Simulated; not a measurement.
**Energy, volume and coordination in Cs₂P₃**

The calculation used DFT PBE, scalar-relativistic, plane waves, PAW. All cells share a 420 eV cutoff and Γ-centred k meshes spaced at most about 0.3 Å⁻¹ (about 0.25 or finer for metals, 2π included). No spin polarisation.

These are static total energies at zero pressure. Rows are sorted by volume; energies count from the lowest form computed. Coordination counts P atoms around Cs (those within 1.25 times the shortest such distance or 1.15 times the sum of covalent radii; a slash parts the counts of unlike sites). The table shows 5 of 6 forms computed.

```csv
row,form,source,atoms,coordination,V (Å³/atom),gap on mesh (eV),ΔE (meV/atom)
1,P-3m1,invented,5,Cs 7,30.7,0,674
2,R-3m,invented,5,Cs 9,33.2,0,?
3,Fmmm,COD,10,Cs 8/10,37.2,0.84,0
4,R32,invented,5,Cs 6,44.2,0,236
5,P6/mmm,invented,5,Cs 6,46.1,0,485
```

The cell of row 2:

```xyz
5
Lattice="2.0542 1.1860 11.3649 -2.0542 1.1860 11.3649 0.0000 -2.3720 11.3649" Properties=species:S:1:pos:R:3 pbc="T T T"
Cs    0.0000    0.0000   14.0498
Cs    0.0000    0.0000   20.0448
P     0.0000    0.0000    0.0000
P     0.0000    0.0000    5.6861
P     0.0000    0.0000   28.4086
```

Problem. Estimate the missing energy, and say where the row ranks.

Solution. 0.67 eV/atom, which puts it above row 5 and level, within the accuracy, with row 1. Counting P atoms around Cs, row 2 has Cs 9 and the lowest form (row 3) has Cs 8/10. Row 2 holds P–P nets (shortest 2.37 Å); the lowest form (row 3) holds P–P units of three or more atoms (shortest 2.17 Å).

The lowest form is a structure that the Crystallography Open Database (COD) lists.

For metals, differences of a few meV/atom aren't resolved. Kohn–Sham gaps at this level usually fall short of measured ones. In R32, P6/mmm, R-3m, P-3m1 an odd number of electrons in the primitive cell allows no gap without spin; a larger cell or a magnetic state could open one. Cells relaxed within their symmetry can be saddle points. Some structure types and database cells were kept out of the candidates from the start, so a known form may be missing.
